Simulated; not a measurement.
Simulated. Plane-wave DFT: an element X is put into a periodic supercell of the crystal below and the atoms relax. X is one of the candidates, and is told by the neutral defect's formation energy over the elements (uncorrected), its moments where the run had spin, and its relaxed neighbours, eight at most.

```
cell
1.0
     2.7562    1.5913    4.8457
    -2.7562    1.5913    4.8457
     0.0000   -3.1826    4.8457
In O
4 6
Direct
  0.6426 0.6426 0.6426
  0.8574 0.8574 0.8574
  0.3574 0.3574 0.3574
  0.1426 0.1426 0.1426
  0.0459 0.7500 0.4541
  0.7500 0.4541 0.0459
  0.4541 0.0459 0.7500
  0.9541 0.2500 0.5459
  0.5459 0.9541 0.2500
  0.2500 0.5459 0.9541
```

| quantity | value |
| --- | --- |
| host atoms in supercell | 40 |
| functional | PBEsol |
| wave cutoff | 420 eV |
| k mesh | 2, 2, 2 |
| k shift | 0.5, 0.5, 0.5 mesh steps |
| gaussian smearing | 0.02 eV |
| start displacement | 0 angstrom |
| electrons started on | no chosen atoms |
| candidate elements | H, Mg, Cl, Ti, Nb, Ba |
| found formation energy | 0.617 eV |
| found moment change of cell | 1 muB |
| found absolute moment of cell | 1.11 muB |
| found largest move from host sites | 0.461 angstrom |
| found added atom moment | 0.04 muB |

```csv
supercell vector,supercell times a (host cell vectors),supercell times b (host cell vectors),supercell times c (host cell vectors)
A,-1,1,1
B,1,-1,1
C,1,1,-1
```

```csv
change element,change kind,change place a (host cell vectors),change place b (host cell vectors),change place c (host cell vectors)
X,on In,0.6426,0.6426,0.6426
```

```json
{"found neighbour element": "O", "found neighbour distance (angstrom)": "2.387"}
{"found neighbour element": "O", "found neighbour distance (angstrom)": "2.387"}
{"found neighbour element": "O", "found neighbour distance (angstrom)": "2.387"}
{"found neighbour element": "O", "found neighbour distance (angstrom)": "2.676"}
{"found neighbour element": "O", "found neighbour distance (angstrom)": "2.676"}
{"found neighbour element": "O", "found neighbour distance (angstrom)": "2.676"}
```

Task: Which element is X?

Result: Ba.

Caveats: the atoms kept the symmetry of the start, so a distorted state could lie lower; the supercell is small.

Cost: 5 timed runs behind this took 3.5 s to 2.3 min of wall time each (median 10 s), on 8 threads of Arm Neoverse V2. Of these: PBEsol single point (40 atoms), 3.5 s; PBEsol cell relaxation (10 atoms), 10 s; PBEsol relaxation (40 atoms), 95 s; PBEsol phonon run, 2.3 min. Launch command: `dft run input.yaml --threads 8 --pin off --max-ram 16384MiB --backend cpu --events-out ev --progress --plain --runs-dir out`. Each time covers all that its run computed. The machines were shared with other jobs. The program was a development build.
